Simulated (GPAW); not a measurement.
Runs of GPAW 26.7.0 on MgO2. Symmetry: Pa-3, No. 205, cubic system. Conventional cell: a = 4.829 Å, b = 4.829 Å, c = 4.829 Å, α = 90.00°, β = 90.00°, γ = 90.00°. Mg (site symmetry -3) has 6 O at 2.07 Å as nearest neighbours. O (site symmetry 3) has 1 O at 1.50 Å as nearest neighbours. The cell is a database's computed one.

```csv
task,level,potentials or basis,band path,band points,eigensolver,data set,gap on the mesh (eV),V0 of scaled cells (Å³/atom),B0 (GPa),largest force (eV/Å)
band structure,vdW-DF-cx,"GPAW PAW data sets (gpaw-data 1.2.1), pw","GXMGRX,MR",80,-,-,(b),-,-,0.11
equation of state,PW91,"PAW data sets generated in the run's folder for this functional, pw",-,-,-,-,-,9.72,138,-
equation of state,LDA,"the program's PAW data sets (release 1.2.1) made for this functional, other valence, pw",-,-,-,Mg 2,-,9.18,165,-
equation of state,optPBE-vdW,"GPAW PAW data sets (gpaw-data 1.2.1), pw",-,-,-,-,-,9.86,(a),-
band structure,r4SCAN,"GPAW PAW data sets (gpaw-data 1.2.1), pw","GXMGRX,MR",60,-,-,4.67,-,-,0.04
```

Alike in all rows: no spin polarisation; cell as given; k mesh 4 × 4 × 4; cutoff (eV) 800; smearing fermi-dirac 0.05 eV.

Estimate the missing entries.

(a) 128; (b) 4.00.

Caveats: the PAW data sets were made with another functional, which shifts forces and pressure a little (some runs); the cell was scaled at fixed shape and fractional positions, which overstates the stiffness of a crystal with free parameters, most of all of layers and chains (some runs).

Runs at the PBE level aren't shown here.

Wall time of the runs with 12 atoms in the input: LDA equation of state, 5.1 min; vdW-DF-cx band structure, 5.4 min; PW91 equation of state, 6.1 min; r4SCAN band structure, 8.5 min; optPBE-vdW equation of state, 9.4 min. They ran on one thread of various Intel Xeon processors. The times give a sense of scale, and aren't a controlled comparison. The hosts were shared with other jobs, which can slow a run.
